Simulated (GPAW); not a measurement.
# SiC (Moissanite) (P6_3mc) in GPAW: further runs

One crystal, SiC (Moissanite), is run at these levels: PBE; tasks: equation of state.

Everything below comes from runs of GPAW 26.7.0. Logs are shortened: lines on timing, memory, paths and dates and some standing lists are left out, and cuts for length are marked. The log counts tension as positive stress, the text compression.

## 1. The crystal as given

The structure is hexagonal, space group P6_3mc (No. 186). Conventional cell: a = 3.076 Å, b = 3.076 Å, c = 5.048 Å, α = 90.00°, β = 90.00°, γ = 120.00°. Si (site symmetry 3m) is surrounded by 4 C at 1.87 to 1.94 Å. C (site symmetry 3m) has 4 Si at 1.87 to 1.94 Å as nearest neighbours.

## 2. Equation of state, PBE

Contents of run.py:

```python
from ase import Atoms
from ase.eos import EquationOfState
from ase.io import Trajectory
from ase.units import GPa
from gpaw import GPAW

atoms = Atoms(['Si', 'Si', 'C', 'C'],
              cell=[[3.076, 0.0, 0.0],
                    [-1.538, 2.663894142, 0.0],
                    [0.0, 0.0, 5.048]],
              scaled_positions=[[0.6666666667, 0.3333333333, 0.5],
                                [0.3333333333, 0.6666666667, 0.0],
                                [0.6666666667, 0.3333333333, 0.885],
                                [0.3333333333, 0.6666666667, 0.385]],
              pbc=True)

traj = Trajectory('eos.traj', 'w')
volumes, energies = [], []
for x in [0.94, 0.96, 0.98, 1.0, 1.02, 1.04, 1.06]:
    a = atoms.copy()
    a.set_cell(atoms.cell * x**(1 / 3), scale_atoms=True)
    calc = GPAW(mode='lcao',
                h=0.18,
                basis='dz(dzp)',
                xc='PBE',
                kpts={'size': (7, 7, 4), 'gamma': True},
                occupations={'name': 'fermi-dirac', 'width': 0.05},
                convergence={'density': 1e-05, 'energy': 1e-05},
                maxiter=150,
                txt=f'eos-{x:.2f}.txt')
    a.calc = calc
    energies.append(a.get_potential_energy(force_consistent=True))
    volumes.append(a.get_volume())
    calc.write(f'eos-{x:.2f}.gpw')
    traj.write(a)
    print(f'{x:.2f} {volumes[-1]:10.4f} A^3 {energies[-1]:14.6f} eV', flush=True)

v0, e0, B = EquationOfState(volumes, energies, eos='birchmurnaghan').fit()
print(f'V0 = {v0:.4f} A^3, E0 = {e0:.6f} eV, B0 = {B / GPa:.2f} GPa')
```

Potentials or basis: GPAW PAW data sets (gpaw-data 1.2.1), lcao:dz(dzp).

Command:

```console
$ OMP_NUM_THREADS=1 python run.py
```

Standard output:

```text
__  _  _
 | _ |_)|_||  |
 |__||  | ||/\| - 26.7.0

Input parameters:
  mode=LCAO(),
  basis={'default': 'dz(dzp)'},
  convergence={'density': 1e-05, 'energy': 1e-05},
  h=0.18,
  kpts=MonkhorstPack(size=(7, 7, 4), gamma=True),
  maxiter=150,
  occupations=Occupations(name='fermi-dirac', width=0.05),
  xc=XC(name='PBE')

           C

           Si
        C

        Si

Atoms  # Å, Bohr magnetons
|   | symbol |         x |        y |        z |    initial magnetic moments |
|---|--------|-----------|----------|----------|-----------------------------|
| 0 |     Si |  1.506603 | 0.869838 | 2.472475 | ( 0.0000,  0.0000,  0.0000) |
| 1 |     Si | -0.000000 | 1.739676 | 0.000000 | ( 0.0000,  0.0000,  0.0000) |
| 2 |      C |  1.506603 | 0.869838 | 4.376281 | ( 0.0000,  0.0000,  0.0000) |
| 3 |      C | -0.000000 | 1.739676 | 1.903806 | ( 0.0000,  0.0000,  0.0000) |

Unit cell  # Å
| periodic |         x |        y |        z |  lengths |     angles |
|----------|-----------|----------|----------|----------|------------|
|      yes |  3.013207 | 0.000000 | 0.000000 | 3.013207 |  90.000000 |
|      yes | -1.506603 | 2.609514 | 0.000000 | 3.013207 |  90.000000 |
|      yes |  0.000000 | 0.000000 | 4.944951 | 4.944951 | 120.000000 |

Number of symmetries: 6
Symmetry operations  # r_c * U_cc + t_c -> r_c
|   | kind |            matrix            |
|---|------|------------------------------|
| 0 |  σ   |  1, 1, 0,  0,-1, 0,  0, 0, 1 |
| 1 |  E   |  1, 0, 0,  0, 1, 0,  0, 0, 1 |
| 2 |  C3  |  0, 1, 0, -1,-1, 0,  0, 0, 1 |
| 3 |  σ   |  0,-1, 0, -1, 0, 0,  0, 0, 1 |
| 4 |  σ   | -1, 0, 0,  1, 1, 0,  0, 0, 1 |
| 5 |  C3  | -1,-1, 0,  1, 0, 0,  0, 0, 1 |

BZ-sampling:
  Number of BZ points: 196
  Number of IBZ points: 28

  Monkhorst-Pack size: [7, 7, 4]
  Monkhorst-Pack shift: [0.0, 0.0, 0.125]

K-points  # in reciprocal-cell coordinates
|     |                                coordinates |     weight |
|-----|--------------------------------------------|------------|
|   0 | (  0.00000000,   0.00000000,   0.00000000) | 0.00510204 |
|   1 | (  0.00000000,   0.00000000,   0.25000000) | 0.01020408 |
|   2 | (  0.00000000,   0.00000000,   0.50000000) | 0.00510204 |
|   3 | (  0.14285714,   0.00000000,  -0.25000000) | 0.03061224 |
|   4 | (  0.14285714,   0.00000000,   0.00000000) | 0.03061224 |
|   5 | (  0.14285714,   0.00000000,   0.25000000) | 0.03061224 |
|   6 | (  0.14285714,   0.00000000,   0.50000000) | 0.03061224 |
|   7 | (  0.28571429,  -0.14285714,   0.00000000) | 0.03061224 |
|   8 | (  0.28571429,  -0.14285714,   0.25000000) | 0.06122449 |
|   9 | (  0.28571429,  -0.14285714,   0.50000000) | 0.03061224 |
| ... |                                            |            |
|  27 | (  0.42857143,   0.42857143,   0.50000000) | 0.03061224 |

basis functions: 32
Spin-components: 1 (collinear spins)
Bands:           14
Projectors:      20
Spin-degeneracy: 2
Datatype:        <class 'complex'>

Parallelization:
  kpt:    1
  domain: 1
  band:   1

Density:
  Valence electrons: 16.0
  Components: 1
  Grid points: [16 16 28]
  Charge: 0.0  # |e|

Potential:
  Grid points: [16 16 28]

species:
  Si:
    name:    Silicon
    Z:       14.0
    valence: 4
    core:    10
    charge:  0.0  # [|e|]
    compensation charges:
      type: gauss
      rc: 0.33  # [Å]
      lmax: 2
    cutoffs:
      filter: 1.86  # [Å]
      core: 2.06  # [Å]
    projectors
    | kind |    occ | energy [eV] | rcut [Å] |
    |------|--------|-------------|----------|
    |   3s |  2.000 |     -10.812 |    1.058 |
    |   3p |  2.000 |      -4.081 |    1.058 |
    |    s |        |      16.399 |    1.058 |
    |    p |        |      23.130 |    1.058 |
    |    d |        |       0.000 |    1.058 |

    LCAO basis set for Si:
      Name: dz(dzp)
      File: <dir>
      Number of radial functions: 4
      Number of spherical harmonics: 8
        l=0, rc=6.8594 Bohr: 3s-sz confined orbital
        l=1, rc=9.0625 Bohr: 3p-sz confined orbital
        l=0, rc=3.8906 Bohr: 3s-dz split-valence wave
        l=1, rc=5.2344 Bohr: 3p-dz split-valence wave
      Number of RI-basis functions 0

  C:
    name:    Carbon
    Z:       6.0
    valence: 4
    core:    2
    charge:  0.0  # [|e|]
    compensation charges:
      type: gauss
      rc: 0.20  # [Å]
      lmax: 2
    cutoffs:
      filter: 1.14  # [Å]
      core: 1.14  # [Å]
    projectors
    | kind |    occ | energy [eV] | rcut [Å] |
    |------|--------|-------------|----------|
    |   2s |  2.000 |     -13.751 |    0.635 |
    |   2p |  2.000 |      -5.284 |    0.635 |
    |    s |        |      13.461 |    0.635 |
    |    p |        |      21.927 |    0.635 |
    |    d |        |       0.000 |    0.635 |

    LCAO basis set for C:
      Name: dz(dzp)
      File: <dir>
      Number of radial functions: 4
      Number of spherical harmonics: 8
        l=0, rc=5.5469 Bohr: 2s-sz confined orbital
        l=1, rc=6.6719 Bohr: 2p-sz confined orbital
        l=0, rc=3.0312 Bohr: 2s-dz split-valence wave
        l=1, rc=3.7500 Bohr: 2p-dz split-valence wave
      Number of RI-basis functions 0

Reference energy: -17827.944731  # eV

eigensolver:
  <gpaw.new.lcao.eigensolver.LCAOEigensolver object>
density mixing:
  MSR1-Mixer
  Pratt-step length: 0.05
  Maximum mixing coefficient: 0.75
  Old densities: 10
  SVD Regularization: 0.005
  Good broyden scale: 1.0
  Trust region scale: 1.0
  Backstep threshold: 4.0
  History deletion threshold: 6.0
  Fourier metric: weight=20.0, sigma=0.015

occupation numbers:
  Fermi-Dirac:
    width: 0.0500  # eV

FastPoissonSolver using
    Stencil: 8*3+1=25 point O(h^6) finite-difference Laplacian
    FFT axes: [np.int64(0), np.int64(1), np.int64(2)]
    FST axes: []

xc functional:
  name: PBE with 2 nearest neighbor stencil
interpolation: tri-quintic # 5. degree polynomial

           C

           Si
        C

        Si

Atoms  # Å, Bohr magnetons
|   | symbol |         x |        y |        z |    initial magnetic moments |
|---|--------|-----------|----------|----------|-----------------------------|
| 0 |     Si |  1.506603 | 0.869838 | 2.472475 | ( 0.0000,  0.0000,  0.0000) |
| 1 |     Si | -0.000000 | 1.739676 | 0.000000 | ( 0.0000,  0.0000,  0.0000) |
| 2 |      C |  1.506603 | 0.869838 | 4.376281 | ( 0.0000,  0.0000,  0.0000) |
| 3 |      C | -0.000000 | 1.739676 | 1.903806 | ( 0.0000,  0.0000,  0.0000) |

Unit cell  # Å
| periodic |         x |        y |        z |  lengths |     angles |
|----------|-----------|----------|----------|----------|------------|
|      yes |  3.013207 | 0.000000 | 0.000000 | 3.013207 |  90.000000 |
|      yes | -1.506603 | 2.609514 | 0.000000 | 3.013207 |  90.000000 |
|      yes |  0.000000 | 0.000000 | 4.944951 | 4.944951 | 120.000000 |

Number of symmetries: 6
Symmetry operations  # r_c * U_cc + t_c -> r_c
|   | kind |            matrix            |
|---|------|------------------------------|
| 0 |  σ   |  1, 1, 0,  0,-1, 0,  0, 0, 1 |
| 1 |  E   |  1, 0, 0,  0, 1, 0,  0, 0, 1 |
| 2 |  C3  |  0, 1, 0, -1,-1, 0,  0, 0, 1 |
| 3 |  σ   |  0,-1, 0, -1, 0, 0,  0, 0, 1 |
| 4 |  σ   | -1, 0, 0,  1, 1, 0,  0, 0, 1 |
| 5 |  C3  | -1,-1, 0,  1, 0, 0,  0, 0, 1 |

BZ-sampling:
  Number of BZ points: 196
  Number of IBZ points: 28

  Monkhorst-Pack size: [7, 7, 4]
  Monkhorst-Pack shift: [0.0, 0.0, 0.125]

K-points  # in reciprocal-cell coordinates
|     |                                coordinates |     weight |
|-----|--------------------------------------------|------------|
|   0 | (  0.00000000,   0.00000000,   0.00000000) | 0.00510204 |
|   1 | (  0.00000000,   0.00000000,   0.25000000) | 0.01020408 |
|   2 | (  0.00000000,   0.00000000,   0.50000000) | 0.00510204 |
|   3 | (  0.14285714,   0.00000000,  -0.25000000) | 0.03061224 |
|   4 | (  0.14285714,   0.00000000,   0.00000000) | 0.03061224 |
|   5 | (  0.14285714,   0.00000000,   0.25000000) | 0.03061224 |
|   6 | (  0.14285714,   0.00000000,   0.50000000) | 0.03061224 |
|   7 | (  0.28571429,  -0.14285714,   0.00000000) | 0.03061224 |
|   8 | (  0.28571429,  -0.14285714,   0.25000000) | 0.06122449 |
|   9 | (  0.28571429,  -0.14285714,   0.50000000) | 0.03061224 |
| ... |                                            |            |
|  27 | (  0.42857143,   0.42857143,   0.50000000) | 0.03061224 |

basis functions: 32
Spin-components: 1 (collinear spins)
Bands:           14
Projectors:      20
Spin-degeneracy: 2
Datatype:        <class 'complex'>

Parallelization:
  kpt:    1
  domain: 1
  band:   1

Density:
  Valence electrons: 16.0
  Components: 1
  Grid points: [16 16 28]
  Charge: 0.0  # |e|

Potential:
  Grid points: [16 16 28]

species:
  Si:
    name:    Silicon
    Z:       14.0
    valence: 4
    core:    10
    charge:  0.0  # [|e|]
    compensation charges:
      type: gauss
      rc: 0.33  # [Å]
      lmax: 2
    cutoffs:
      filter: 1.86  # [Å]
      core: 2.06  # [Å]
    projectors
    | kind |    occ | energy [eV] | rcut [Å] |
    |------|--------|-------------|----------|
    |   3s |  2.000 |     -10.812 |    1.058 |
    |   3p |  2.000 |      -4.081 |    1.058 |
    |    s |        |      16.399 |    1.058 |
    |    p |        |      23.130 |    1.058 |
    |    d |        |       0.000 |    1.058 |

    LCAO basis set for Si:
      Name: dz(dzp)
      File: <dir>
      Number of radial functions: 4
      Number of spherical harmonics: 8
        l=0, rc=6.8594 Bohr: 3s-sz confined orbital
        l=1, rc=9.0625 Bohr: 3p-sz confined orbital
        l=0, rc=3.8906 Bohr: 3s-dz split-valence wave
        l=1, rc=5.2344 Bohr: 3p-dz split-valence wave
      Number of RI-basis functions 0

  C:
    name:    Carbon
    Z:       6.0
    valence: 4
    core:    2
    charge:  0.0  # [|e|]
    compensation charges:
      type: gauss
      rc: 0.20  # [Å]
      lmax: 2
    cutoffs:
      filter: 1.14  # [Å]
      core: 1.14  # [Å]
    projectors
    | kind |    occ | energy [eV] | rcut [Å] |
    |------|--------|-------------|----------|
    |   2s |  2.000 |     -13.751 |    0.635 |
    |   2p |  2.000 |      -5.284 |    0.635 |
    |    s |        |      13.461 |    0.635 |
    |    p |        |      21.927 |    0.635 |
    |    d |        |       0.000 |    0.635 |

    LCAO basis set for C:
      Name: dz(dzp)
      File: <dir>
      Number of radial functions: 4
      Number of spherical harmonics: 8
        l=0, rc=5.5469 Bohr: 2s-sz confined orbital
        l=1, rc=6.6719 Bohr: 2p-sz confined orbital
        l=0, rc=3.0312 Bohr: 2s-dz split-valence wave
        l=1, rc=3.7500 Bohr: 2p-dz split-valence wave
      Number of RI-basis functions 0

Reference energy: -17827.944731  # eV

eigensolver:
  <gpaw.new.lcao.eigensolver.LCAOEigensolver object>
density mixing:
  MSR1-Mixer
  Pratt-step length: 0.05
  Maximum mixing coefficient: 0.75
  Old densities: 10
  SVD Regularization: 0.005
  Good broyden scale: 1.0
  Trust region scale: 1.0
  Backstep threshold: 4.0
  History deletion threshold: 6.0
  Fourier metric: weight=20.0, sigma=0.015

occupation numbers:
  Fermi-Dirac:
    width: 0.0500  # eV

FastPoissonSolver using
    Stencil: 8*3+1=25 point O(h^6) finite-difference Laplacian
    FFT axes: [np.int64(0), np.int64(1), np.int64(2)]
    FST axes: []

xc functional:
  name: PBE with 2 nearest neighbor stencil
interpolation: tri-quintic # 5. degree polynomial

convergence criteria:
[... 6 lines left out ...]
|iter     | |      energy | eigst |  dens |
|---------|-|-------------|-------|-------|
|iter:   1| |  -29.748151 |      c|       |
|iter:   2| |  -29.061229 |      c| -0.60 |
|iter:   3| |  -26.726820 |      c| -0.65 |
|iter:   4| |  -26.744474 |      c| -1.49 |
|iter:   5| |  -26.750623 |      c| -1.81 |
|iter:   6| |  -26.750619 |      c| -3.07 |
|iter:   7| |  -26.750618c|      c| -3.60 |
|iter:   8| |  -26.750618c|      c| -5.01c|

Converged in 8 steps
Energy contributions relative to reference atoms: (reference = -17827.944731)

Energy contributions:
  Kinetic:          59.292010
  Coulomb:         -47.991687
  Zero:              0.092078
  External:          0.000000
  Xc:              -38.143018
  Entropy:          -0.000000
  Spinorbit:         0.000000
  ----------------------------
  Free energy:     -26.750618
  Extrapolated:    -26.750618

dipole moment: (-0.000000, 0.000000, -8.606033)  # |e|*Ang

Fermi level: 11.239
Eigenvalues  # (at kpt = [0.000, 0.000, 0.000])
| band index |      eig [eV] | occ [0-2] |
|------------|---------------|-----------|
|          0 |        -6.989 |     2.000 |
|          1 |        -3.149 |     2.000 |
|          2 |         0.190 |     2.000 |
|          3 |         8.077 |     2.000 |
|          4 |         8.079 |     2.000 |
|          5 |         9.709 |     2.000 |
|          6 |         9.712 |     2.000 |
|          7 |        10.176 |     2.000 |
|          8 |        15.036 |     0.000 |
|          9 |        16.303 |     0.000 |
|         10 |        16.833 |     0.000 |
|         11 |        16.833 |     0.000 |
|         12 |        17.916 |     0.000 |
|         13 |        19.922 |     0.000 |

Gap: 2.905 eV
Transition (v -> c):
  (s=0, k=0, n=7, [0.00, 0.00, 0.00]) -> (s=0, k=19, n=8, [0.43, 0.00, 0.00])
Direct/indirect transitions are different
Direct gap: 4.859 eV
Transition at: (s=0, k=0, n=7, [0.00, 0.00, 0.00])
# Writing to eos-0.94.gpw (mode='')
```

Run time: 3.3 min. Hardware: 1 thread of Arm Neoverse V1, shared host; peak memory 0.2 GiB.

These settings aren't checked as converged: the numbers below hold their error.

What came out:

```
Equilibrium volume                        : 11.16 Å³/atom (rough: see the caveat)
Bulk modulus at fixed shape and positions : 208 GPa (rough)
```

Caveat: the minimum lies near or beyond the end of the volumes run; the cell was scaled at fixed shape and fractional positions, which overstates the stiffness of a crystal with free parameters, most of all of layers and chains; the basis of atomic orbitals isn't converged, which shifts pressures, moduli and gaps.

## 3. Equation of state, PBE

Contents of run.py:

```python
from ase.eos import EquationOfState
from ase.io import Trajectory, read
from ase.units import GPa
from gpaw import GPAW, PW, setup_paths

setup_paths.insert(0, '.')

atoms = read('POSCAR')

traj = Trajectory('eos.traj', 'w')
volumes, energies = [], []
for x in [0.94, 0.96, 0.98, 1.0, 1.02, 1.04, 1.06]:
    a = atoms.copy()
    a.set_cell(atoms.cell * x**(1 / 3), scale_atoms=True)
    calc = GPAW(mode=PW(800),
                xc='PBE',
                kpts={'size': (7, 7, 4), 'gamma': True},
                occupations={'name': 'fermi-dirac', 'width': 0.05},
                setups={'C': 'jth', 'Si': 'jth'},
                nbands=-10,
                convergence={'density': 1e-05, 'energy': 1e-05},
                maxiter=150,
                txt=f'eos-{x:.2f}.txt')
    a.calc = calc
    energies.append(a.get_potential_energy(force_consistent=True))
    volumes.append(a.get_volume())
    p = -a.get_stress()[:3].mean() / GPa
    calc.write(f'eos-{x:.2f}.gpw')
    traj.write(a)
    print(f'{x:.2f} {volumes[-1]:10.4f} A^3 {energies[-1]:14.6f} eV {p:9.3f} GPa', flush=True)

v0, e0, B = EquationOfState(volumes, energies, eos='birchmurnaghan').fit()
print(f'V0 = {v0:.4f} A^3, E0 = {e0:.6f} eV, B0 = {B / GPa:.2f} GPa')
```

Contents of POSCAR:

```
SiC
1.0
    3.0760000000      0.0000000000      0.0000000000
   -1.5380000000      2.6638941420      0.0000000000
    0.0000000000      0.0000000000      5.0480000000
Si C
2 2
Direct
    0.6666666667      0.3333333333      0.5000000000
    0.3333333333      0.6666666667      0.0000000000
    0.6666666667      0.3333333333      0.8850000000
    0.3333333333      0.6666666667      0.3850000000
```

Potentials or basis: JTH PAW 2.0, PBE, pw.

Command:

```console
$ OMP_NUM_THREADS=1 python run.py
```

Wall time 2 min (1 thread of INTEL XEON PLATINUM 8581C at 2.10GHz (Emerald Rapids), shared host); peak memory 0.3 GiB.

Results (log left out):

```
Equilibrium volume                        : 10.51 Å³/atom (rough: see the caveat)
Bulk modulus at fixed shape and positions : 224 GPa (rough)
```

Energy against volume, from the lowest point:
| volume (Å³/atom) | energy (meV/atom) |
| --- | --- |
| 9.721 | 44.51 |
| 9.927 | 23.77 |
| 10.134 | 10.11 |
| 10.341 | 2.08 |
| 10.548 | 0.00 |
| 10.755 | 3.91 |
| 10.961 | 12.89 |

Caveat: the fit is doubtful: noisy points or a state that changes with volume; the program truncates these outside data sets; the cell was scaled at fixed shape and fractional positions, which overstates the stiffness of a crystal with free parameters, most of all of layers and chains.
